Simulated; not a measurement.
## AlCo (Pm-3m), ideal shear of a crystal plane

Computed with DFT PBE, scalar-relativistic, plane waves, PAW. Settings: plane waves to 420 eV, k-mesh 21×21×7 (Γ-centred), Gaussian smearing 0.15 eV. No spin polarisation. A magnetic state may lie lower. Energies are free energies at this smearing, counted from the undisturbed cell; pressure is positive in compression.

The starting cell (relaxed at this level; it needn't be the usual structure):

```
CELL_PARAMETERS angstrom
0.00000 -2.85190 0.00000
0.00000 0.00000 -2.85190
8.55571 0.00000 0.00000
ATOMIC_POSITIONS crystal
Al 0.00000 0.00000 0.24998
Al 0.00000 0.00000 0.58332
Al 0.00000 0.00000 0.91665
Co 0.50000 0.50000 0.08332
Co 0.50000 0.50000 0.41665
Co 0.50000 0.50000 0.74998
```

The cut lies on the cell's a–b face, a (1 0 0) plane (indices in the standard cell, whose axes needn't be the Cartesian ones shown) of area 8.13 Å², between layers 1.43 Å apart. Vector c is tilted by f times 1·a + 0·b (length 2.852 Å) with the atoms' Cartesian places fixed: one unrelaxed fault a cell. The traction is dγ/du, the slope of γ against the slip u in Å. Some rows repeat others by symmetry and weren't run.

```
     f  γ (mJ/m²) traction (GPa)
0.0000          0             0.0
0.1000        339            23.5
0.2000       1292            41.9
0.3000       2605            47.3
0.4000       3788            32.1
0.5000       4269             0.0
0.6000       3788           -32.1
0.7000       2605           -47.3
0.8000       1292           -41.9
0.9000        339           -23.5
```

Question: Read off the first barrier and the stress needed to climb it, and compare with Frenkel's sinusoid.

Answer: The first sampled maximum lies at f = 0.500, a slip of 1.43 Å, with γ ≈ 4269 mJ/m², which stands in for the unstable fault energy γ_us, and the steepest sampled slope before it is 47.3 GPa. A sinusoid γ = γ_us sin²(πu/λ) with its maximum there has λ = 2.85 Å and a largest slope πγ_us/λ = 47.0 GPa (1 mJ/m² per Å = 0.01 GPa).

Question: Is there a metastable fault on this line?

Answer: Apart from points where γ returns to about zero, no local minimum shows among the samples, so at this sampling the line offers no fault for a dislocation to split on; a fault can still lie off the line.

The cut is rigid; relaxing the faces lowers these energies and usually the stresses.

In a metal these slopes depend on the k mesh and the smearing.

Cost: 6 runs of about 7.1 core-minutes in all, on Intel Xeon 6975P-C (Granite Rapids) (shared hosts).